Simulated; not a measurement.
The computed numbers are results of r²SCAN, scalar-relativistic (collinear spin) in a plane-wave PAW code at 500 eV, Γ-centred 8×6×10 mesh, 0.05 eV Gaussian smearing. The datasets are the program's generated set soft_2.

The calculation on X2C, where X is one element, gave:

```json
{"Space group": "Pnnm (No. 58)", "Conventional cell": "a = 4.218 Å, b = 4.819 Å, c = 2.795 Å, α = 90.00°, β = 90.00°, γ = 90.00°", "Volume": "9.47 Å³/atom", "Band gap": "zero (metallic)", "Density of states at the Fermi level": "0.53 states/(eV·atom)", "Magnetic state": "ferromagnetic", "Site spin moments": "X 1.94; C -0.16 μB", "Spin moment of the cell": "7.71 μB", "Formation energy from the elements (0 K, uncorrected)": "0.20 eV/atom (unstable against the elements)", "Bulk modulus (Birch–Murnaghan)": "231 GPa", "Pressure derivative B0′": "4.0"}
```

Sites: X on 4g, C on 2a.

Task: Which element is X?
A. Ni
B. Fe
C. Co
D. Cr

Result: B. X is Fe, so the compound is Fe2C.

The chain of runs began from a cell from COD that may be a prediction, expanded in volume.

The run wasn't fully tested for a lower electronic state. Site moments are of spin, integrated over atomic spheres.

Run times: 6 of the runs behind this (inputs of 6 atoms) needed 90 s to 2.1 min of wall time each (median 2 min), on 4 threads of Arm Neoverse V2. Launch command: `dft run input.yaml --threads 4 --pin off --max-ram 7168MiB --backend cpu --events-out ev --progress --plain --runs-dir out`. The hosts were shared with other jobs. The program was a development build.
